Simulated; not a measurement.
Pt under changes of volume

One of the cells (15.080 Å³/atom); the others are scaled copies at fixed shape and fractional positions:

```
Pt
1.0
     0.00000    1.96090    1.96090
     1.96090    0.00000    1.96090
     1.96090    1.96090    0.00000
Pt
1
Direct
  0.00000 0.00000 0.00000
```

| Quantity | Value |
| --- | --- |
| Program | unnamed code |
| Functional | r2SCAN |
| Potentials or basis | all-electron LAPW, scalar-relativistic |
| Cutoff | 270 eV (chosen from the basis error) |
| Basis error allowed | 0.001 eV/atom |
| k mesh | 12 × 12 × 12 |
| Occupations | fermi-dirac, width 0.05 eV |
| Spin | no spin polarisation |

| volume (Å³/atom) | energy over the lowest point (meV/atom) | pressure (GPa) |
| --- | --- | --- |
| 14.175 | 82.65 | 25.6 |
| 14.477 | 42.23 | 17.6 |
| 14.778 | 16.06 | 10.5 |
| 15.080 | 2.48 | 4.2 |
| 15.381 | 0.00 | -1.3 |
| 15.683 | ? | ? |
| 15.985 | 23.22 | -10.4 |

**Question.** What does the run at 15.683 Å³/atom give?

**Answer.** Energy over the lowest point 7.31 meV/atom; pressure -6.2 GPa.

Worked out: A Birch-Murnaghan fit of order 3 (a polynomial in V^(-2/3)) to the other rows has its minimum at 15.30 Å³/atom with B0 = V·E''(V) = 272 GPa and B' = 5.4. It gives 7.28 meV/atom at 15.683 Å³/atom, against the run's 7.31, and -dE/dV = -6.3 GPa, against -6.2.

Energies are extrapolated to zero smearing.

Timing: 7 timed runs behind this (r2SCAN single point) took 16 to 24 s of wall time each (median 18 s), on one thread of AMD EPYC 7R43 (Zen 3). Launch command: `dft run input.yaml --threads 1 --pin off --max-ram 3072MiB --backend cpu --events-out ev --progress --plain --runs-dir out`. The hosts were shared with other jobs. The program was a development build.
